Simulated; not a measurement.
## CaBr₂: Br-81 nuclear quadrupole resonance

Cell: a Materials Project structure (computed, not necessarily an observed phase), atoms as given.

Space group Pnnm (No. 58); a = 6.6550, b = 6.9055, c = 4.3658 Å.

```
site  Wyckoff  site symmetry       x       y       z
  Ca       2a          ..2/m  0.0000  0.0000  0.0000
  Br       4g            ..m  0.2754  0.3275  0.0000
```

One atom of each set is listed.

Method: Kohn–Sham DFT, PBE, plane waves and PAW, scalar-relativistic, 420 eV cutoff, Γ-centred 4×4×6 k-points, Fermi–Dirac smearing 0.02 eV.

Br-81: I = 3/2, Q = 257.9 mb (year-2017 value). Static lattice, zero field.

**Question.** At which frequencies do the Br-81 NQR lines lie?

**Answer.** For I = 3/2 there is one line, ν = (|C_Q|/2)(1 + η²/3)^½.

```
site  atoms  V_zz (10²¹ V/m²)  C_Q (MHz)     η  line frequencies (MHz)
  Br      4            -12.16      -75.8  0.51                    39.5
```

**Question.** And for Br-79 (I = 3/2, Q = 308.7 mb) on Br?

**Answer.** C_Q scales with Q to -90.7 MHz, with lines at 47.3 MHz.

At Br V_zz stands upright on the plane through its three neighbours (within 1°).

A run of the calculation behind this (6 atoms in its input) needed 21 s of wall time on one thread of Arm Neoverse V1. Launch command: `dft run input.yaml --threads 1 --pin off --max-ram 2560MiB --backend cpu --events-out ev --progress --plain --runs-dir out`. The host was shared, and the program was a development build.
